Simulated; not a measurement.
**TaB₂Mo: how the k-point mesh moves the results**

Theory: DFT PBEsol, scalar-relativistic, plane waves, PAW.

```yaml
crystal:
  lattice:
    - [3.10681, -0.00773, -0.01656]
    - [-0.02671, 1.55848, 4.22445]
    - [-0.01873, -1.63568, 4.25349]
  atoms:
    - { symbol: Ta, position: [0.01451, 0.11586, 0.17866] }
    - { symbol: B, position: [0.51066, 0.54236, 0.54890] }
    - { symbol: B, position: [0.98893, 0.44734, 0.44197] }
    - { symbol: Mo, position: [0.52091, 0.86302, 0.84852] }
```

| Item | Value |
| --- | --- |
| plane-wave cutoff | 420 eV |
| occupation rule | Gaussian smearing, 0.1 eV |
| spin treatment | unpolarised |

The atoms are held and the k-point mesh is swept. Energies are extrapolated to zero smearing and count from the reference run, 10×10×10. The cell was strained and its atoms displaced at random, so that forces don't vanish. The meshes are Γ-centred. Spin–orbit coupling is left out. Pressure is positive in compression.

Question: One run gave ΔE = 13.0 meV/atom and P = 7.02 GPa. Which k-point mesh did it use, of 1×1×1, 2×2×2, 4×4×4, 6×6×6?

Answer: 4×4×4. All runs:

| mesh | ΔE (meV/atom) | P (GPa) | largest change of a force component (eV/Å) | irreducible points |
| --- | --- | --- | --- | --- |
| 1×1×1 | 1296 | 20.76 | 6.190 | 1 |
| 2×2×2 | 176 | 11.02 | 0.773 | 8 |
| 4×4×4 | 13.0 | 7.02 | 0.300 | 36 |
| 6×6×6 | 0.75 | 6.73 | 0.127 | 112 |
| 10×10×10 | 0.00 | 6.70 | 0.000 | 504 |

Run times: 5 timed runs behind this (PBEsol single point; inputs of 4 atoms) took 0.26 to 5 s of wall time each (median 0.55 s), on 2 threads (processor not recorded). The program was a development build.
